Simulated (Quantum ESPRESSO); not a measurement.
# CSO under changes of volume

One of the cells (25.353 Å³/atom); the others are scaled copies at fixed shape and fractional positions:

```
S O C
1.0
     3.29399    1.90179    2.02352
    -3.29399    1.90179    2.02352
     0.00000   -3.80357    2.02352
S O C
1 1 1
Direct
  0.54100 0.54100 0.54100
  0.99149 0.99149 0.99149
  0.79770 0.79770 0.79770
```

The cell comes from a database or a generator and needn't be the stable form of this composition.

- Program: Quantum ESPRESSO 7.5
- Functional: PBEsol
- Potentials or basis: GBRV 1.5 PBEsol
- Cutoff: 612 eV
- Density cutoff: 4898 eV
- k mesh: 7 × 7 × 7
- Occupations: fermi-dirac, width 0.05 eV
- Spin: no spin polarisation

```tsv
volume (Å³/atom)	energy over the lowest point (meV/atom)	pressure (GPa)	gap on the mesh (eV)
23.831	15.72	3.9	5.05
24.338	5.74	2.3	5.00
24.845	0.65	0.8	4.96
25.353	0.00	-0.5	4.91
25.860	3.37	-1.7	4.86
26.367	?	?	?
26.874	20.70	-3.8	4.77
```

Problem. What does the run at 26.367 Å³/atom give?

Solution. Energy over the lowest point 10.38 meV/atom; pressure -2.8 GPa; gap on the mesh 4.81 eV.

Worked out: A Birch-Murnaghan fit of order 3 (a polynomial in V^(-2/3)) to the other rows has its minimum at 25.18 Å³/atom with B0 = V·E''(V) = 65 GPa and B' = 3.9 at fixed shape and positions, which overstates the stiffness. It gives 10.38 meV/atom at 26.367 Å³/atom, against the run's 10.38, and -dE/dV = -2.8 GPa, against -2.8. A straight line through the other rows of the gap, of slope -2.33 eV per unit of ln V, gives 4.82 eV, against the run's 4.81.

Energies are extrapolated to zero smearing.

Caveats: an odd mesh through Γ misses points on the zone boundary, where band edges often lie.

Run times: 7 timed runs behind this (PBEsol single point; inputs of 3 atoms) took 20 to 24 s of wall time each (median 22 s), on 2 MPI ranks of Intel Xeon Platinum 8488C (Sapphire Rapids). Launch command: `OMP_NUM_THREADS=1 mpirun -n 2 pw.x -nk 2 -in pw.in > pw.out`. The hosts were shared with other jobs, which can slow a run.
